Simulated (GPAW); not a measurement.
The system is SnSe2.

```xyz
3
Lattice="3.8110 0.0000 0.0000 -1.9055 3.3004 0.0000 0.0000 0.0000 6.1360" Properties=species:S:1:pos:R:3 pbc="T T T"
Sn    0.0000    0.0000    0.0000
Se    1.9055    1.1001    4.6081
Se    0.0000    2.2003    1.5279
```

* Program: GPAW 26.7.0
* Task: relaxation of cell and atoms
* Functional: PBEsol
* Potentials or basis: PAW data sets generated in the run's folder for this functional
* Cutoff: 600 eV
* Basis: pw
* k mesh: 6 × 6 × 3
* Occupations: fermi-dirac, width 0.05 eV
* Spin: no spin polarisation

At the start: pressure 2.4 GPa; volume 25.73 Å³/atom.

Question: How do energy, volume and symmetry change on relaxing?

Answer: Over 7 steps the energy falls by 10.1 meV/atom and the volume is 26.13 Å³/atom (+1.6 %); space group P-3m1 (No. 164, to 0.05 Å).

The path:
| step | energy change (eV) | largest force (eV/Å) | pressure (GPa) | volume (Å³) |
| --- | --- | --- | --- | --- |
| 1 | 0.0000 | 0.5440 | 2.37 | 77.18 |
| 2 | -0.0135 | 0.4027 | 1.66 | 77.60 |
| 3 | -0.0296 | 0.0309 | -0.14 | 78.72 |
| 4 | -0.0298 | 0.0139 | -0.19 | 78.74 |
| 5 | -0.0301 | 0.0163 | -0.22 | 78.67 |
| 6 | -0.0304 | 0.0253 | -0.14 | 78.52 |
| 7 | -0.0304 | 0.0156 | -0.02 | 78.38 |

Final structure:
```
CELL_PARAMETERS angstrom
3.81566 0.00000 0.00000
-1.90783 3.30446 0.00000
0.00000 0.00000 6.21663
ATOMIC_POSITIONS crystal
Sn 0.00000 0.00000 0.00000
Se 0.66667 0.33333 0.74538
Se 0.33333 0.66667 0.25462
```

Caveat: the real-space grid changes only in steps as the cell moves; this functional lacks dispersion, which binds the layers, so the pressure and a relaxed spacing across them are unreliable.

Cost: the PBEsol cell relaxation behind this (3 atoms in its input) needed 83 s (wall time) on one thread of AMD EPYC 7R43 (Zen 3). The host was shared, so the time is rough.
